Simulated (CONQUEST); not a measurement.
# Li2O in CONQUEST: convergence with k mesh

Li2O:

```
O Li
1.0
     3.29067    0.00000    0.00000
     0.00000    3.29067    0.00000
     0.00000    0.00000    4.65371
O Li
2 4
Direct
  0.47745 0.51953 0.50360
  0.97745 0.01953 0.00360
  0.03400 0.50598 0.73884
  0.53400 0.00598 0.23884
  0.46584 0.02380 0.71720
  0.96584 0.52380 0.21720
```

The cell comes from a database or a generator and needn't be the stable form of this composition.

The cell isn't the ideal one: atoms moved at random.

* Program: CONQUEST 1.3
* Task: convergence study
* Functional: LDA
* Potentials or basis: PseudoDojo NC LDA, SZP, grid cutoff 150 Ha
* k mesh: 1 × 1 × 1
* Occupations: fermi-dirac, width 0.05 eV
* Spin: no spin polarisation

These are the settings of the first run; the series varies k mesh, with any setting tied to it.

Hardware: 1 thread of AMD EPYC 7B13 (Zen 3) (shared host).

```tsv
k mesh	energy less the tightest run, at zero smearing (meV/atom)	pressure (GPa)	largest force (eV/Å)	gap on the mesh (eV)	SCF cycles	CPU time (s)	peak memory (GiB)
1 × 1 × 1	1171.13	14.07	1.903	3.583	7	55	0.94
2 × 2 × 2	47.55	-2.31	1.112	4.815	8	65	0.94
3 × 3 × 2	3.89	-3.11	1.127	4.899	8	69	0.94
4 × 4 × 3	0.03	-3.23	1.136	4.908	8	75	0.94
5 × 5 × 4	0.00	-3.22	1.135	4.909	8	86	0.93
6 × 6 × 4	0.01	-3.22	1.135	4.909	8	110	0.94
7 × 7 × 5	0.00	-3.22	1.135	4.909	8	110	0.94
8 × 8 × 6	0.00	-3.22	1.135	4.909	8	160	0.94
10 × 10 × 7	0.00	-3.22	1.135	4.909	8	230	0.94
12 × 12 × 8	0.00	-3.22	1.135	4.909	8	330	0.94
```

Against the tightest run, the energy stays within 1 meV/atom from 4 × 4 × 3 on; the pressure stays within 0.1 GPa from 4 × 4 × 3 on; the largest force stays within 0.005 eV/Å from 4 × 4 × 3 on; the gap on the mesh stays within 0.01 eV from 4 × 4 × 3 on. Meshes of other sizes hit other points, so gaps and Fermi surfaces needn't settle smoothly. The tightest run that finished is the yardstick and may itself not be fully converged.

Caveat, for the tightest run too: the atomic basis is small; the basis of atomic orbitals isn't converged, which shifts pressures, moduli and gaps.
